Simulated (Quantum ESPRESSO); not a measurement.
HgS:

```
Hg S
1.0
     0.00000    2.92585    2.92585
     2.92585    0.00000    2.92585
     2.92585    2.92585    0.00000
Hg S
1 1
Direct
  0.00000 0.00000 0.00000
  0.75000 0.75000 0.75000
```

Measurements of this composition are mostly on another form, of space group No. 152.

Base run:

```yaml
Program: Quantum ESPRESSO 7.5
Functional: B86bPBE
Potentials_or_basis: PseudoDojo 0.4.1 SR PBE standard
Cutoff: 898 eV
Density_cutoff: 3592 eV
k_mesh: 8 × 8 × 8
Occupations: fermi-dirac, width 0.05 eV
Spin: no spin polarisation
```

Its results: band gap on the k mesh none (metal or under the smearing width); pressure 4.7 GPa.

Problem. After a change of settings the same cell gave: band gap on the k mesh 0.14 eV, direct; pressure 19.8 GPa. Which change was it?
A. functional from B86bPBE to PW86PBE
B. functional from B86bPBE to rPW86PBE; dispersion from none to rVV10
C. functional from B86bPBE to Q2D
D. functional from B86bPBE to EV93

Solution. D.

Caveats: the potentials were made for another functional, which shifts forces and pressure; spin-orbit coupling is left out, which moves the levels of the heavy elements; the potentials were made for a functional far from this one (some runs); so large a pressure means that the cell lies far from this level's equilibrium, or that cutoff or potentials fall short (some runs).

Run times: 5 timed runs behind this (inputs of 2 atoms) took 53 to 82 s of wall time each (median 61 s), on one thread of AMD EPYC 7B13 (Zen 3). For example: PW86PBE band structure, 53 s; Q2D band structure, 61 s; B86bPBE band structure, 67 s; EV93 band structure, 82 s. This isn't a like-for-like benchmark. The hosts were shared, so the times are rough.
